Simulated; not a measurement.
An input for Li₂MgSiO₄

```yaml
crystal:
  lattice:
    - [10.825969, 0.0, 0.0]
    - [0.0, 5.05866, 0.0]
    - [0.0, 0.0, 6.36529]
  atoms:
    - { symbol: Li, position: [0.337847, 0.193426, 0.003145] }
    - { symbol: Li, position: [0.162153, 0.693426, 0.503145] }
    - { symbol: Li, position: [0.662153, 0.806574, 0.503145] }
    - { symbol: Li, position: [0.837847, 0.306574, 0.003145] }
    - { symbol: Li, position: [0.074668, 0.293244, 0.256675] }
    - { symbol: Li, position: [0.425332, 0.793244, 0.756675] }
    - { symbol: Li, position: [0.925332, 0.706756, 0.756675] }
    - { symbol: Li, position: [0.574668, 0.206756, 0.256675] }
    - { symbol: Mg, position: [0.665882, 0.809181, 0.996155] }
    - { symbol: Mg, position: [0.834118, 0.309181, 0.496155] }
    - { symbol: Mg, position: [0.334118, 0.190819, 0.496155] }
    - { symbol: Mg, position: [0.165882, 0.690819, 0.996155] }
    - { symbol: Si, position: [0.086342, 0.187921, 0.752279] }
    - { symbol: Si, position: [0.413658, 0.687921, 0.252279] }
    - { symbol: Si, position: [0.913658, 0.812079, 0.252279] }
    - { symbol: Si, position: [0.586342, 0.312079, 0.752279] }
    - { symbol: O, position: [0.44251, 0.210006, 0.747713] }
    - { symbol: O, position: [0.05749, 0.710006, 0.247713] }
    - { symbol: O, position: [0.55749, 0.789994, 0.247713] }
    - { symbol: O, position: [0.94251, 0.289994, 0.747713] }
    - { symbol: O, position: [0.160752, 0.29413, 0.54019] }
    - { symbol: O, position: [0.339248, 0.79413, 0.04019] }
    - { symbol: O, position: [0.840198, 0.702331, 0.459617] }
    - { symbol: O, position: [0.659802, 0.202331, 0.959617] }
    - { symbol: O, position: [0.091265, 0.860725, 0.754885] }
    - { symbol: O, position: [0.408735, 0.360725, 0.254885] }
    - { symbol: O, position: [0.908735, 0.139275, 0.254885] }
    - { symbol: O, position: [0.591265, 0.639275, 0.754885] }
    - { symbol: O, position: [0.159802, 0.297669, 0.959617] }
    - { symbol: O, position: [0.340198, 0.797669, 0.459617] }
    - { symbol: O, position: [0.839248, 0.70587, 0.04019] }
    - { symbol: O, position: [0.660752, 0.20587, 0.54019] }
kpoints:
  mp_grid: { grid: [2, 4, 3] }
scf:
  occupations: { method: fermi_dirac, width: 0.02 }
  max_iter: 80
hamiltonian:
  xc: pbe
  pseudopotentials: { kind: paw }
output:
  forces: true
  stress: true
  populations: true
  efg:
    quadrupole_moments_barn: { Li: -0.0401, Mg: 0.1994, O: -0.02558 }
    contact_densities: true
magnetization:
  spin_polarized: [1, 2]
```

```sh
dft run input.yaml --threads 1 --pin off --max-ram 2560MiB --backend cpu --events-out ev --progress --plain --runs-dir out
```

Problem. Does this calculation finish, and if not, why?

Solution. The program refused the input. The input holds a value of the wrong type. The program says:

```
Error: YAML parse error: error: line 55 column 19: expected string scalar
  --> <input>:55:19
   |
53 |     contact_densities: true
54 | magnetization:
55 |   spin_polarized: [1, 2]
   |                   ^ expected string scalar
```

Against a sound input the change was `magnetization.spin_polarized`: not typed → [1, 2]; `scf.max_iter`: not typed → 80.

With the sound settings the run converges and gives V_zz (10²¹ V/m²) Li1 0.053 (η 0.57), Li5 0.14 (η 0.70), Mg 1.12 (η 0.33), Si -0.73 (η 0.56), O17 5.19 (η 0.15), O21 5.07 (η 0.20), among others; a site carries the number of its first atom in the input. The largest force is 0.7 eV/Å, so the atoms aren't at the calculated equilibrium and relaxing them would move these values. With these PAW files V_zz is typically within 2 to 3 % of all-electron values, but misses above 10 % occur on Li.
